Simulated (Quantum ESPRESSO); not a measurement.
# MgSe (Fm-3m) in Quantum ESPRESSO: settings compared, part 2 of 2

Quantum ESPRESSO 7.5.

## 3. Single point, PBE

File run.py:

```python
import numpy as np
from ase.calculators.espresso import Espresso, EspressoProfile
from ase import Atoms

atoms = Atoms(['Se', 'Mg'],
              cell=[[0.0, 2.7255, 2.7255], [2.7255, 0.0, 2.7255], [2.7255, 2.7255, 0.0]],
              scaled_positions=[[0.5, 0.5, 0.5], [0.0, 0.0, 0.0]],
              pbc=True)

input_data = {
    'control': {'calculation': 'scf', 'prefix': 'pwscf', 'outdir': './tmp', 'tprnfor': True, 'tstress': True, 'disk_io': 'nowf'},
    'system': {'ecutwfc': 55.0, 'ecutrho': 440.0, 'nbnd': 9, 'occupations': 'smearing', 'smearing': 'fd', 'degauss': 0.00367493},
    'electrons': {'conv_thr': 4e-10, 'electron_maxstep': 120, 'mixing_beta': 0.5},
}
pseudopotentials = {'Se': 'Se_pbe_v1.uspp.F.UPF', 'Mg': 'Mg.pbe-n-kjpaw_psl.0.3.0.UPF'}
profile = EspressoProfile(command='pw.x', pseudo_dir='pseudo')
dft = Espresso(profile=profile, input_data=input_data, pseudopotentials=pseudopotentials, kpts=(8, 8, 8), koffset=(0, 0, 0))
atoms.calc = dft

print(f'energy {atoms.get_potential_energy():.8f} eV')
print('forces (eV/A)')
print(np.round(atoms.get_forces(), 6))
print('stress (eV/A^3, Voigt)')
print(np.round(atoms.get_stress(), 8))
print(f'Fermi level {dft.get_fermi_level():.4f} eV')
```

Potentials or basis: SSSP 1.3 efficiency PBE.

Run with:

```console
$ OMP_NUM_THREADS=1 python run.py
```

The program printed:

```text
energy -1053.09678637 eV
forces (eV/A)
[[ 0.  0. -0.]
 [ 0.  0. -0.]]
stress (eV/A^3, Voigt)
[-0.01154032 -0.01154032 -0.01154032  0.          0.         -0.        ]
Fermi level 6.1174 eV
```

espresso.pwi:

```text
&CONTROL
   calculation      = 'scf'
   tstress          = .true.
   tprnfor          = .true.
   outdir           = './tmp'
   prefix           = 'pwscf'
   disk_io          = 'nowf'
   pseudo_dir       = 'pseudo'
/
&SYSTEM
   nbnd             = 9
   ecutwfc          = 55.0
   ecutrho          = 440.0
   occupations      = 'smearing'
   degauss          = 0.00367493
   smearing         = 'fd'
   ntyp             = 2
   nat              = 2
   ibrav            = 0
/
&ELECTRONS
   electron_maxstep = 120
   conv_thr         = 4e-10
   mixing_beta      = 0.5
/
&IONS
/
&CELL
/
&FCP
/
&RISM
/
ATOMIC_SPECIES
Se 78.971 Se_pbe_v1.uspp.F.UPF
Mg 24.305 Mg.pbe-n-kjpaw_psl.0.3.0.UPF

K_POINTS automatic
8 8 8  0 0 0

CELL_PARAMETERS angstrom
0.00000000000000 2.72550000000000 2.72550000000000
2.72550000000000 0.00000000000000 2.72550000000000
2.72550000000000 2.72550000000000 0.00000000000000

ATOMIC_POSITIONS angstrom
Se 2.7255000000 2.7255000000 2.7255000000  
Mg 0.0000000000 0.0000000000 0.0000000000
```

espresso.pwo:

```text
This program is part of the open-source Quantum ESPRESSO suite
     for quantum simulation of materials; please cite
         "P. Giannozzi et al., J. Phys.:Condens. Matter 21 395502 (2009);
         "P. Giannozzi et al., J. Phys.:Condens. Matter 29 465901 (2017);
         "P. Giannozzi et al., J. Chem. Phys. 152 154105 (2020);
     in publications or presentations arising from this work. More details at

Warning: card &CELL ignored
Warning: card &FCP ignored
Warning: card &RISM ignored

     file Mg.pbe-n-kjpaw_psl.0.3.0.UPF: wavefunction(s)  3S renormalized
     Message from routine setup:
     using ibrav=0 with symmetry is DISCOURAGED, use correct ibrav instead

     G-vector sticks info
     --------------------
     sticks:   dense  smooth     PW     G-vecs:    dense   smooth      PW
     Sum        1615     805    253                42615    15065    2637

     Using Slab Decomposition

     bravais-lattice index     =            0
     lattice parameter (alat)  =       7.2838  a.u.
     unit-cell volume          =     273.2531 (a.u.)^3
     number of atoms/cell      =            2
     number of atomic types    =            2
     number of electrons       =         8.00
     number of Kohn-Sham states=            9
     kinetic-energy cutoff     =      55.0000  Ry
     charge density cutoff     =     440.0000  Ry
     scf convergence threshold =      4.0E-10
     mixing beta               =       0.5000
     number of iterations used =            8  plain     mixing
     Exchange-correlation= SLA  PW   PBX  PBC
                           (   1   4   3   4   0   0   0)

     celldm(1)=   7.283834  celldm(2)=   0.000000  celldm(3)=   0.000000
     celldm(4)=   0.000000  celldm(5)=   0.000000  celldm(6)=   0.000000

     crystal axes: (cart. coord. in units of alat)
               a(1) = (   0.000000   0.707107   0.707107 )
               a(2) = (   0.707107   0.000000   0.707107 )
               a(3) = (   0.707107   0.707107   0.000000 )

     reciprocal axes: (cart. coord. in units 2 pi/alat)
               b(1) = ( -0.707107  0.707107  0.707107 )
               b(2) = (  0.707107 -0.707107  0.707107 )
               b(3) = (  0.707107  0.707107 -0.707107 )

     PseudoPot. # 1 for Se read from file:
     Se_pbe_v1.uspp.F.UPF
     Pseudo is Ultrasoft + core correction, Zval =  6.0
     Generated by new atomic code, or converted to UPF format
     Using radial grid of  877 points,  6 beta functions with:
                l(1) =   0
                l(2) =   0
                l(3) =   1
                l(4) =   1
                l(5) =   2
                l(6) =   2
     Q(r) pseudized with  8 coefficients,  rinner =    1.300   1.300   1.300
                                                       1.300   1.300

     PseudoPot. # 2 for Mg read from file:
     Mg.pbe-n-kjpaw_psl.0.3.0.UPF
     Pseudo is Projector augmented-wave + core cor, Zval =  2.0
     Generated using "atomic" code by A. Dal Corso  v.5.0.99 svn rev. 10869
     Shape of augmentation charge: PSQ
     Using radial grid of 1129 points,  4 beta functions with:
                l(1) =   0
                l(2) =   0
                l(3) =   1
                l(4) =   1
     Q(r) pseudized with 0 coefficients

     atomic species   valence    mass     pseudopotential
     Se                6.00    78.97100     Se( 1.00)
     Mg                2.00    24.30500     Mg( 1.00)

     48 Sym. Ops., with inversion, found

   Cartesian axes

     site n.     atom                  positions (alat units)
         1        Se     tau(   1) = (   0.7071068   0.7071068   0.7071068  )
         2        Mg     tau(   2) = (   0.0000000   0.0000000   0.0000000  )

     number of k points=    29  Fermi-Dirac smearing, width (Ry)=  0.0037
                       cart. coord. in units 2pi/alat
        k(    1) = (   0.0000000   0.0000000   0.0000000), wk =   0.0039062
        k(    2) = (   0.0883883   0.0883883  -0.0883883), wk =   0.0312500
        k(    3) = (   0.1767767   0.1767767  -0.1767767), wk =   0.0312500
        k(    4) = (   0.2651650   0.2651650  -0.2651650), wk =   0.0312500
        k(    5) = (  -0.3535534  -0.3535534   0.3535534), wk =   0.0156250
        k(    6) = (   0.1767767   0.0000000   0.0000000), wk =   0.0234375
[... 21 lines left out ...]
        k(   28) = (  -0.7071068   0.1767767  -0.0000000), wk =   0.0468750
        k(   29) = (  -0.7071068   0.3535534   0.0000000), wk =   0.0234375

     Dense  grid:    42615 G-vectors     FFT dimensions: (  50,  50,  50)

     Smooth grid:    15065 G-vectors     FFT dimensions: (  36,  36,  36)

     Initial potential from superposition of free atoms

     starting charge       7.9990, renormalised to       8.0000
     Starting wfcs are    8 randomized atomic wfcs +    1 random wfcs

     Self-consistent Calculation

     iteration #  1     ecut=    55.00 Ry     beta= 0.50
     Davidson diagonalization with overlap
     ethr =  1.00E-02,  avg # of iterations =  6.0

     Threshold (ethr) on eigenvalues was too large:
     Diagonalizing with lowered threshold

     Davidson diagonalization with overlap
     ethr =  8.15E-04,  avg # of iterations =  1.3

     total energy              =     -77.39094507 Ry
     estimated scf accuracy    <       0.06497864 Ry

     iteration #  2     ecut=    55.00 Ry     beta= 0.50
     Davidson diagonalization with overlap
     ethr =  8.12E-04,  avg # of iterations =  1.4
[... 36 lines left out ...]
     total energy              =     -77.40119294 Ry
     estimated scf accuracy    <          8.6E-10 Ry

     iteration #  8     ecut=    55.00 Ry     beta= 0.50
     Davidson diagonalization with overlap
     ethr =  1.08E-11,  avg # of iterations =  3.7

     End of self-consistent calculation

          k = 0.0000 0.0000 0.0000 (  1893 PWs)   bands (ev):

    -7.7588   5.1951   5.1951   5.1951   7.7867  12.6241  12.6241  15.1964
    16.1720

          k = 0.0884 0.0884-0.0884 (  1880 PWs)   bands (ev):

    -7.6252   3.9751   5.0945   5.0945   8.7529  12.3060  12.8477  12.8478
    14.1721
[... 83 lines left out ...]
    -6.3643   1.1137   2.9121   3.5476   7.6292   9.8630  15.4559  15.4687
    17.1191

          k = 0.0000-0.5303 0.5303 (  1878 PWs)   bands (ev):

    -6.3121   1.4175   1.8535   3.7587   8.2316  11.4821  14.1358  15.0533
    15.6237

          k =-0.7071 0.0000 0.0000 (  1868 PWs)   bands (ev):

    -6.3088   0.9278   3.4077   3.4077   6.9900   9.1619  16.9408  17.3605
    17.3605

          k = 0.3536 0.1768 0.0000 (  1895 PWs)   bands (ev):

    -6.9891   1.9232   3.6542   4.4938  10.0567  11.2364  11.4899  13.6212
    14.7453

          k =-0.2652-0.4419 0.6187 (  1884 PWs)   bands (ev):
[... 16 lines left out ...]
    -6.3366   1.3119   2.2534   3.3245   9.0795  11.6599  12.6989  14.4982
    16.6808

          k = 0.0000-0.3536 0.5303 (  1883 PWs)   bands (ev):

    -6.3921   1.3417   2.1084   3.6489   9.6518  11.5780  12.8981  13.8911
    16.4729

          k =-0.7071 0.1768-0.0000 (  1872 PWs)   bands (ev):

    -6.2912   1.1740   2.8395   2.9705   8.1082  10.2690  14.3963  15.5813
    17.5944

          k =-0.7071 0.3536 0.0000 (  1888 PWs)   bands (ev):

    -6.2734   1.8742   1.8742   2.6384   9.7300  12.1718  12.7761  12.7761
    18.3022

     the Fermi energy is     6.1174 ev

!    total energy              =     -77.40119294 Ry
     estimated scf accuracy    <          2.6E-11 Ry
     smearing contrib. (-TS)   =      -0.00000000 Ry
     internal energy E=F+TS    =     -77.40119294 Ry

     The total energy is F=E-TS. E is the sum of the following terms:
     one-electron contribution =       3.27589141 Ry
     hartree contribution      =       2.40391529 Ry
     xc contribution           =     -31.46671828 Ry
     ewald contribution        =     -20.34270123 Ry
     one-center paw contrib.   =     -31.27158013 Ry

     convergence has been achieved in   8 iterations

     Forces acting on atoms (cartesian axes, Ry/au):

     atom    1 type  1   force =     0.00000000    0.00000000   -0.00000000
     atom    2 type  2   force =     0.00000000    0.00000000   -0.00000000

     Total force =     0.000000     Total SCF correction =     0.000000

     Computing stress (Cartesian axis) and pressure

          total   stress  (Ry/bohr**3)                   (kbar)     P=       18.49
   0.00012569   0.00000000  -0.00000000           18.49        0.00       -0.00
  -0.00000000   0.00012569  -0.00000000           -0.00       18.49       -0.00
   0.00000000  -0.00000000   0.00012569            0.00       -0.00       18.49

=------------------------------------------------------------------------------=
   JOB DONE.
=------------------------------------------------------------------------------=
```

What came out:

- Free energy: -1053.0969 eV
- Pressure: 1.8 GPa
- Band gap on the k mesh: 1.79 eV, indirect (least direct gap 2.59 eV)

Levels at points of the mesh, in eV from the valence-band top:
```tsv
k point	band 1	band 2	band 3	band 4	band 5	band 6	band 7	band 8
(0.00, 0.00, 0.00)	-12.95	0.00	0.00	0.00	2.59	7.43	7.43	10.00
(0.00, 0.00, -0.50)	-11.83	-4.96	-0.58	-0.58	3.83	6.10	6.10	8.61
(0.00, -0.50, -0.50)	-11.50	-4.27	-1.79	-1.79	1.79	3.97	11.75	12.17
```

## 4. Single point, PW86PBE, spin-orbit coupling, no magnetisation

File pw.in:

```
&CONTROL
  calculation = 'scf'
  prefix = 'pwscf'
  outdir = './tmp'
  pseudo_dir = './pseudo'
  tprnfor = .true.
  tstress = .true.
  disk_io = 'low'
/
&SYSTEM
  space_group = 225
  A = 5.451
  nat = 2
  ntyp = 2
  ecutwfc = 43
  nbnd = 40
  input_dft = 'pw86pbe'
  occupations = 'smearing'
  smearing = 'fd'
  degauss = 0.00367493
  noncolin = .true.
  lspinorb = .true.
  nosym = .true.
/
&ELECTRONS
  conv_thr = 4d-10
  electron_maxstep = 120
  mixing_beta = 0.5
/
ATOMIC_SPECIES
Se    78.9710 Se.upf
Mg    24.3050 Mg.upf
ATOMIC_POSITIONS crystal_sg
Se     0.5000000000    0.0000000000    0.0000000000
Mg     0.0000000000    0.0000000000    0.0000000000
K_POINTS automatic
8 8 8 0 0 0
```

File pp_density.in:

```
&INPUTPP
  prefix = 'pwscf'
  outdir = './tmp'
  filplot = 'density.dat'
  plot_num = 0
/
&PLOT
  nfile = 1
  filepp(1) = 'density.dat'
  iflag = 3
  output_format = 6
  fileout = 'density.cube'
/
```

File pp_potential.in:

```
&INPUTPP
  prefix = 'pwscf'
  outdir = './tmp'
  filplot = 'potential.dat'
  plot_num = 11
/
&PLOT
  nfile = 1
  filepp(1) = 'potential.dat'
  iflag = 3
  output_format = 6
  fileout = 'potential.cube'
/
```

Potentials or basis: PseudoDojo 0.4 FR PBE standard.

Run with:

```console
$ OMP_NUM_THREADS=1 pw.x -in pw.in > pw.out
$ OMP_NUM_THREADS=1 pp.x -in pp_density.in > pp_density.out
$ OMP_NUM_THREADS=1 pp.x -in pp_potential.in > pp_potential.out
```

The run converged, but some of its settings lie outside the range that counts as converged (typed here: ecut_scale = 0.5; nosym = yes), so its numbers aren't taken as properties of the crystal.

What came out:

```
Free energy            : -4870.0794 eV
Pressure               : -839.9 GPa
Band gap on the k mesh : 1.67 eV, indirect (least direct gap 2.18 eV)
```

Caveat: the potentials were made for another functional, which shifts forces and pressure; the pressure on the cell as given is tens of GPa; the cutoff lies well under what these potentials need, so the values aren't converged.

## 5. Single point, WC

File run.py:

```python
import numpy as np
from ase.calculators.espresso import Espresso, EspressoProfile
import spglib
from ase import Atoms
from ase.io import read

atoms = read('MgSe.cif')
cell, pos, num = spglib.standardize_cell((atoms.cell[:], atoms.get_scaled_positions(), atoms.numbers), to_primitive=True, symprec=1e-4)
atoms = Atoms(numbers=num, cell=cell, scaled_positions=pos, pbc=True)

input_data = {
    'control': {'calculation': 'scf', 'prefix': 'pwscf', 'outdir': './tmp', 'tprnfor': True, 'tstress': True, 'disk_io': 'nowf'},
    'system': {'ecutwfc': 55.0, 'ecutrho': 440.0, 'nbnd': 9, 'input_dft': 'wc', 'occupations': 'smearing', 'smearing': 'fd', 'degauss': 0.00183747},
    'electrons': {'conv_thr': 4e-10, 'electron_maxstep': 120, 'mixing_beta': 0.5},
}
pseudopotentials = {'Se': 'Se_pbe_v1.uspp.F.UPF', 'Mg': 'Mg.pbe-n-kjpaw_psl.0.3.0.UPF'}
profile = EspressoProfile(command='pw.x', pseudo_dir='pseudo')
atoms.calc = Espresso(profile=profile, input_data=input_data, pseudopotentials=pseudopotentials, kpts=(8, 8, 8), koffset=(0, 0, 0))

print(f'energy {atoms.get_potential_energy():.8f} eV')
print('forces (eV/A)')
print(np.round(atoms.get_forces(), 6))
print('stress (eV/A^3, Voigt)')
print(np.round(atoms.get_stress(), 8))
print(f'Fermi level {atoms.calc.get_fermi_level():.4f} eV')
```

File MgSe.cif:

```cif
data_MgSe
_cell_length_a 5.45100000
_cell_length_b 5.45100000
_cell_length_c 5.45100000
_cell_angle_alpha 90.00000000
_cell_angle_beta 90.00000000
_cell_angle_gamma 90.00000000
_space_group_name_H-M_alt 'Fm-3m'
_space_group_name_Hall '-F 4 2 3'
_space_group_IT_number 225
loop_
_space_group_symop_operation_xyz
'x,y,z'
'-x,-y,-z'
'-y,x,z'
'y,-x,-z'
'-x,-y,z'
'x,y,-z'
'y,-x,z'
'-y,x,-z'
'x,-y,-z'
'-x,y,z'
'-y,-x,-z'
'y,x,z'
'-x,y,-z'
'x,-y,z'
'y,x,-z'
'-y,-x,z'
'z,x,y'
'-z,-x,-y'
'z,-y,x'
'-z,y,-x'
'z,-x,-y'
'-z,x,y'
'z,y,-x'
'-z,-y,x'
'-z,x,-y'
'z,-x,y'
'-z,-y,-x'
'z,y,x'
'-z,-x,y'
'z,x,-y'
'-z,y,x'
'z,-y,-x'
'y,z,x'
'-y,-z,-x'
'x,z,-y'
'-x,-z,y'
'-y,z,-x'
'y,-z,x'
'-x,z,y'
'x,-z,-y'
'-y,-z,x'
'y,z,-x'
'-x,-z,-y'
'x,z,y'
'y,-z,-x'
'-y,z,x'
'x,-z,y'
'-x,z,-y'
'x,y+1/2,z+1/2'
'-x,-y+1/2,-z+1/2'
'-y,x+1/2,z+1/2'
[... 62 lines left out ...]
'-z+1/2,-x,-y+1/2'
'z+1/2,-y,x+1/2'
'-z+1/2,y,-x+1/2'
'z+1/2,-x,-y+1/2'
'-z+1/2,x,y+1/2'
'z+1/2,y,-x+1/2'
'-z+1/2,-y,x+1/2'
'-z+1/2,x,-y+1/2'
'z+1/2,-x,y+1/2'
'-z+1/2,-y,-x+1/2'
'z+1/2,y,x+1/2'
'-z+1/2,-x,y+1/2'
'z+1/2,x,-y+1/2'
'-z+1/2,y,x+1/2'
'z+1/2,-y,-x+1/2'
'y+1/2,z,x+1/2'
'-y+1/2,-z,-x+1/2'
'x+1/2,z,-y+1/2'
'-x+1/2,-z,y+1/2'
'-y+1/2,z,-x+1/2'
'y+1/2,-z,x+1/2'
'-x+1/2,z,y+1/2'
'x+1/2,-z,-y+1/2'
'-y+1/2,-z,x+1/2'
'y+1/2,z,-x+1/2'
'-x+1/2,-z,-y+1/2'
'x+1/2,z,y+1/2'
'y+1/2,-z,-x+1/2'
'-y+1/2,z,x+1/2'
'x+1/2,-z,y+1/2'
'-x+1/2,z,-y+1/2'
'x+1/2,y+1/2,z'
'-x+1/2,-y+1/2,-z'
'-y+1/2,x+1/2,z'
'y+1/2,-x+1/2,-z'
'-x+1/2,-y+1/2,z'
'x+1/2,y+1/2,-z'
'y+1/2,-x+1/2,z'
'-y+1/2,x+1/2,-z'
'x+1/2,-y+1/2,-z'
'-x+1/2,y+1/2,z'
'-y+1/2,-x+1/2,-z'
'y+1/2,x+1/2,z'
'-x+1/2,y+1/2,-z'
'x+1/2,-y+1/2,z'
'y+1/2,x+1/2,-z'
'-y+1/2,-x+1/2,z'
'z+1/2,x+1/2,y'
'-z+1/2,-x+1/2,-y'
'z+1/2,-y+1/2,x'
'-z+1/2,y+1/2,-x'
'z+1/2,-x+1/2,-y'
'-z+1/2,x+1/2,y'
'z+1/2,y+1/2,-x'
'-z+1/2,-y+1/2,x'
'-z+1/2,x+1/2,-y'
'z+1/2,-x+1/2,y'
'-z+1/2,-y+1/2,-x'
'z+1/2,y+1/2,x'
'-z+1/2,-x+1/2,y'
'z+1/2,x+1/2,-y'
'-z+1/2,y+1/2,x'
'z+1/2,-y+1/2,-x'
'y+1/2,z+1/2,x'
'-y+1/2,-z+1/2,-x'
'x+1/2,z+1/2,-y'
'-x+1/2,-z+1/2,y'
'-y+1/2,z+1/2,-x'
'y+1/2,-z+1/2,x'
'-x+1/2,z+1/2,y'
'x+1/2,-z+1/2,-y'
'-y+1/2,-z+1/2,x'
'y+1/2,z+1/2,-x'
'-x+1/2,-z+1/2,-y'
'x+1/2,z+1/2,y'
'y+1/2,-z+1/2,-x'
'-y+1/2,z+1/2,x'
'x+1/2,-z+1/2,y'
'-x+1/2,z+1/2,-y'
loop_
_atom_site_label
_atom_site_type_symbol
_atom_site_symmetry_multiplicity
_atom_site_Wyckoff_symbol
_atom_site_fract_x
_atom_site_fract_y
_atom_site_fract_z
_atom_site_occupancy
Se1 Se 4 b 0.5000000000 0.0000000000 0.0000000000 1
Mg1 Mg 4 a 0.0000000000 0.0000000000 0.0000000000 1
```

Potentials or basis: SSSP 1.3 efficiency PBE.

Run with:

```console
$ OMP_NUM_THREADS=1 python run.py
```

It converged, with:

```yaml
Free_energy: -1046.0706 eV
Pressure: 0.1 GPa
Band_gap_on_the_k_mesh: 1.79 eV, indirect (least direct gap 2.50 eV)
```

Levels at points of the mesh, in eV from the valence-band top:
| k point | band 1 | band 2 | band 3 | band 4 | band 5 | band 6 | band 7 | band 8 |
| --- | --- | --- | --- | --- | --- | --- | --- | --- |
| (0.00, 0.00, 0.00) | -12.99 | 0.00 | 0.00 | 0.00 | 2.50 | 7.35 | 7.35 | 7.35 |
| (0.00, 0.00, -0.50) | -11.87 | -4.99 | -0.59 | -0.59 | 3.71 | 6.06 | 6.06 | 8.59 |
| (0.00, -0.50, -0.50) | -11.54 | -4.31 | -1.80 | -1.80 | 1.79 | 3.85 | 11.63 | 12.10 |

Caveat: the potentials were made for another functional, which shifts forces and pressure. A k mesh can miss the band edges.

## 6. The reference run

An earlier run on the cell as given: functional PBE; potentials or basis SSSP 1.3 efficiency PBE; cutoff 748 eV; density cutoff 5987 eV; k mesh 8 × 8 × 8; occupations fermi-dirac, width 0.05 eV; no spin polarisation.

* Pressure: 1.8 GPa
* Band gap on the k mesh: 1.79 eV, indirect (least direct gap 2.59 eV)
